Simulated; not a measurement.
Zone-centre phonons of YPd$_{3}$ at 6 GPa: input and output

Level of theory: DFT PBEsol, scalar-relativistic, plane waves, PAW.

Launched with:
```bash
dft run input.yaml --threads 1 --pin off --max-ram 3072MiB --backend cpu --events-out ev --progress --plain --runs-dir out
```

Input (bare energies are in eV):
```yaml
crystal:
  lattice:
    - [4.0070504593, 0.0, 0.0]
    - [0.0, 4.0070504593, 0.0]
    - [0.0, 0.0, 4.0070504593]
  atoms:
    - { symbol: "Y", position: [0.0, 0.0, 0.0] }
    - { symbol: Pd, position: [0.0, 0.5, 0.5] }
    - { symbol: Pd, position: [0.5, 0.0, 0.5] }
    - { symbol: Pd, position: [0.5, 0.5, 0.0] }
basis:
  ecutwfc: 420
kpoints:
  mp_grid: { grid: [10, 10, 10] }
hamiltonian:
  xc: pbesol
scf:
  occupations: { method: fermi_dirac, width: 0.15 }
output:
  eigenvalues: true
phonons:
  method: dfpt
  eigenvectors: true
```

Results section of the output:
```
--- Phonons (Γ-DFPT): 3 representative perturbations + reference, on 216 of 1000 k-points (Σ response iterations 9) ---
  k mesh reduced under 8 symmetry operations, with k and −k counted as one. Each operation leaves every solved displacement unchanged or reverses it
  ASR residual: 4.159e-5 → 0.000e0 eV/Å²; symmetrization residual: 1.624e-5 eV/Å²
  ASR residual per site (eV/Å²): 4.91e-6 4.16e-5 4.16e-5 4.16e-5
  Γ frequencies (cm⁻¹): 0.00 0.00 0.00 140.58 140.58 140.58 149.70 149.70 149.70 208.87 208.87 208.87
  non-analytic LO–TO correction: not included (Born effective charges unavailable; polar crystals: no LO–TO splitting at Γ)
```

Time: 4.4 min on 1 thread of Arm Neoverse V1, with other jobs on the host, peak memory 1.7 GiB.

In a metal, frequencies and elastic constants depend on the k mesh and the smearing, soft modes and shear constants most. Other phases may be more stable at this pressure.